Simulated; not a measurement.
Structure: a 5-atom cell of Rb2PdC2 (P-3m1) from a materials database, at its r2SCAN minimum. It is trigonal, P-3m1 (No. 164); a = 5.382 Å, c = 5.274 Å in the conventional setting, 26.46 Å³ an atom. Around Rb lie 6 C at 3.15–3.58 Å; around Pd lie 2 C at 2.01 Å; around C lie 1 C at 1.26 Å and 1 Pd at 2.01 Å and 6 Rb at 3.15–3.58 Å.

```cif
data_structure
_symmetry_space_group_name_H-M 'P 1'
_symmetry_Int_Tables_number 1
_cell_length_a 5.3820
_cell_length_b 5.3820
_cell_length_c 5.2740
_cell_angle_alpha 90.000
_cell_angle_beta 90.000
_cell_angle_gamma 120.000
_cell_volume 132.30
loop_
_atom_site_label
_atom_site_type_symbol
_atom_site_fract_x
_atom_site_fract_y
_atom_site_fract_z
_atom_site_occupancy
Rb1 Rb 0.33333 0.66667 0.28306 1
Rb2 Rb 0.66667 0.33333 0.71694 1
Pd1 Pd 0.00000 0.00000 0.00000 1
C1 C 0.00000 0.00000 0.61961 1
C2 C 0.00000 0.00000 0.38039 1
```

5 runs of a PAW code on this cell differ in the functional (and in the settings that go with it). Levels are in eV from each run's valence top; v1 is the last filled band, c1 the first empty one.

Run A, mean stress +1.0 GPa (compression positive):
```
point     v5     v3     v1    c1    c2    c3
    Γ  -1.85  -1.37  -1.10  3.75  3.78  5.02
    M  -1.88  -1.18  -0.50  2.33  3.26  4.26
    K  -1.82  -1.12  -0.45  2.64  2.64  5.01
```

Run B, mean stress 0.0 GPa (compression positive):
```
point     v5     v3     v1    c1    c2    c3
    Γ  -1.93  -1.36  -1.20  3.90  3.97  5.33
    M  -1.97  -1.28  -0.53  2.52  3.40  4.57
    K  -1.91  -1.22  -0.48  2.82  2.82  5.31
```

Run C, mean stress +0.3 GPa (compression positive):
```
point     v5     v3     v1    c1    c2    c3
    Γ  -2.15  -1.46  -1.24  4.71  4.72  6.17
    M  -2.18  -1.54  -0.34  3.22  4.16  5.32
    K  -2.12  -1.48  -0.28  3.53  3.53  6.13
```

Run D, mean stress +0.2 GPa (compression positive):
```
point     v5     v3     v1    c1    c2    c3
    Γ  -2.19  -1.50  -1.30  5.41  5.44  6.91
    M  -2.22  -1.57  -0.35  3.91  4.87  6.05
    K  -2.16  -1.51  -0.29  4.23  4.23  6.86
```

Run E, mean stress -2.5 GPa (compression positive):
```
point     v5     v3     v1    c1    c2    c3
    Γ  -1.85  -1.44  -1.08  3.61  3.67  4.96
    M  -1.89  -1.17  -0.53  2.22  3.14  4.20
    K  -1.82  -1.10  -0.48  2.52  2.52  4.95
```

**Question.** Match the runs to LDA, PBE, r2SCAN, HSE06, PBE0.

**Answer.** A is PBE, B is r2SCAN, C is HSE06, D is PBE0, E is LDA. In order of the gap: LDA 1.50, PBE 1.58, r2SCAN 1.74, HSE06 2.43, PBE0 3.11 eV.

No spin polarisation and no zero-point or thermal motion.

The runs are scalar-relativistic, without spin-orbit coupling.

The program warns that its thresholds are loose for a hybrid's stress.

The meshes of the hybrids are coarse, so their gaps aren't converged to the digits shown.

Wall time of the runs with 5 atoms in the input: LDA single point, 1.5 s; PBE band structure, 2.5 s; r2SCAN single point, 3.5 s; PBE relaxation, 3.6 s; r2SCAN relaxation, 8.6 s; PBE0 single point, 71 s; HSE06 single point, 73 s. They ran on 4 threads of Intel Xeon Platinum 8488C (Sapphire Rapids). Launch command: `dft run input.yaml --threads 4 --pin off --max-ram 5529MiB --backend cpu --events-out ev --progress --plain --runs-dir out`. Each time covers all that its run computed. The hosts were shared, so the times are rough. The program was a development build.
